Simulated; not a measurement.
A run of the program:

input

```
crystal:
  lattice:
    - [2.2698330372, 1.3104887151, 7.4013705548]
    - [-2.2698330372, 1.3104887151, 7.4013705548]
    - [0.0, -2.6209774301, 7.4013705548]
  atoms:
    - { symbol: Sb, position: [0.624691, 0.624691, 0.624691] }
    - { symbol: In, position: [0.495133, 0.495133, 0.495133] }
    - { symbol: In, position: [0.004911, 0.004911, 0.004911] }
    - { symbol: As, position: [0.125265, 0.125265, 0.125265] }
hamiltonian:
  xc: pbe0
  pseudopotentials: { kind: paw }
kpoints:
  mp_grid: { grid: [6, 6, 6] }
scf:
  occupations: { method: fermi_dirac, width: 0.05 }
output:
  forces: true
  stress: true
  eigenvalues: true
```

Hardware: 1 × NVIDIA H100 80GB HBM3 with 2 threads of AMD EPYC 7R13 Processor (Zen 3), on a shared host.

**Question.** Estimate the wall time of this run.

**Answer.** Run time: 69 s on 1 × NVIDIA H100 80GB HBM3 with 2 threads of AMD EPYC 7R13 Processor (Zen 3), on a shared host, peak memory 7.4 GiB. Counts: scf iterations 35, plane waves 2575, k points 32, bands 34.
